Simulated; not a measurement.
MnSe (P63/mmc); volume scaled by 0.96.

```
Mn Se
1.0
     3.80721    0.00000    0.00000
    -1.90360    3.29714    0.00000
     0.00000    0.00000    5.89169
Mn Se
2 2
Direct
  0.00000 0.00000 0.00000
  0.00000 0.00000 0.50000
  0.66667 0.33333 0.25000
  0.33333 0.66667 0.75000
```

The reference geometry is a structure from the Materials Project; nothing is relaxed.

Functional, mesh and filling: PBE, 10×10×6 k mesh, Fermi–Dirac smearing of 0.05 eV. PAW means the program on its default frozen-core files. Site moments are integrated in spheres about the atoms. Start moments (μB): Mn1 4, Mn2 4.

The self-consistent cycle went as follows.

| iteration | Harris–Foulkes energy less the last (meV) | density residual (eV) | M (μB) | ∫|m| (μB) |
| --- | --- | --- | --- | --- |
| 1 | -877.287 | 2.3e+01 | 7.2588 | 7.4433 |
| 2 | -634.768 | 5.6e+00 | 7.6581 | 7.7190 |
| 3 | -311.994 | 1.0e+00 | 7.9125 | 7.9404 |
| 4 | 88.883 | 1.5e-01 | 8.2772 | 8.2936 |
| 5 | 0.457 | 8.3e-03 | 8.3778 | 8.3946 |
| 6 | -1.770 | 1.2e-03 | 8.3824 | 8.4003 |
| 7 | 0.282 | 5.7e-04 | 8.3944 | 8.4120 |
| 8 | 0.039 | 6.5e-05 | 8.3939 | 8.4115 |
| 9 | 0.002 | 2.0e-06 | 8.3944 | 8.4120 |
| 10 | 0.000 | 1.7e-07 | 8.3942 | 8.4117 |
| 11 | 0.000 | 1.1e-07 | 8.3942 | 8.4117 |
| 12 | 0.000 | 1.6e-09 | 8.3941 | 8.4117 |

Site moments (μB): Mn1 3.85, Mn2 3.85, Se3 0.06, Se4 0.06. Cell moment 8.39 μB.

These are results for the start and cell typed. The real compound can order otherwise, in a larger cell, or not at all, since semilocal functionals at zero temperature often overstate magnetism.

Run time: the run behind this (4 atoms in its input) needed 15 s of wall time on 2 threads of Arm Neoverse V2, with a peak memory of 0.55 GiB. Command: `dft run input.yaml --threads 2 --pin off --max-ram 6144MiB --backend cpu --events-out ev --progress --plain --runs-dir out`. The host was shared, and the program was a development build.
